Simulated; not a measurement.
**Mn on a B site in BN**

Level of theory: DFT PBE, scalar-relativistic, plane waves, PAW. Settings: 420 eV cutoff, 2×2×2 k-mesh, Gaussian smearing of 0.01 eV, collinear spin.

Host crystal, relaxed:

```
B N
1.0
     2.51218    0.00000    0.00000
    -1.25609    2.17561    0.00000
     0.00000    0.00000    8.34316
B N
2 2
Direct
  0.33333 0.66667 0.25000
  0.66667 0.33333 0.75000
  0.33333 0.66667 0.75000
  0.66667 0.33333 0.25000
```

Supercell of 48 atoms, rows in host cell vectors: 0 0 1; 2 -2 0; 2 4 0. Atoms relax at the host's cell, keeping the symmetry that the supercell leaves at the site. The cell is small, so energies carry finite-size errors of tenths of an eV. The host's Kohn–Sham gap is 4.40 eV. Atoms are taken from and returned to the elements' standard states. Charged cells are corrected for image charges with the computed static dielectric tensor (mean 4.4) and aligned with the host's potential at far atoms (alignment terms reach 0.40 eV; the program doubts the alignment in some charges, where it is up to 0.40 eV). No band-filling term is added, and the Fermi level counts from the host's valence band top.

Defect: Mn on a B site at (0.333, 0.667, 0.250) of the host cell.

(1) What is the formation energy of the neutral defect?

(2) Does the neutral defect carry a moment, and how do its surroundings relax?

(3) Charges +1, 0, -1 were computed. Which is stable where in the gap?

Answers

(1) 7.38 eV.

(2) It changes the cell's moment by 2.00 μB. The nearest neighbours before are 3 N at 1.45 Å; after relaxation the atoms near the site are 3 N at 1.69 Å; the largest move is 0.24 Å.

(3) Among the charges computed the stable one is +1 at the valence band top, changing to 0 at 1.01 eV, changing to -1 at 3.84 eV. In charge -1 the cell has partly filled bands: a level of the defect may be part filled, the carrier may sit in the host's bands, or levels may cross between the k points, so transitions that involve it are doubtful. Levels between neighbouring charges: (+1/0) 1.01 eV, (0/-1) 3.84 eV.

Cost: 7 of the runs behind this (inputs of 2 to 48 atoms) needed 0.82 s to 2 min of wall time each (median 86 s), on 1 to 10 threads of various Arm Neoverse and Intel Xeon processors (where recorded). Of these: PBE single point, 2.5 s on 4 threads; PBE relaxation (3 runs), 86 s to 2 min each on 4 threads. Launch command of the longest: `dft run input.yaml --threads 4 --pin off --max-ram 6144MiB --backend cpu --events-out ev --progress --plain --runs-dir out`. Each time covers all that its run computed. Some machines were shared with other jobs. The program was a development build.
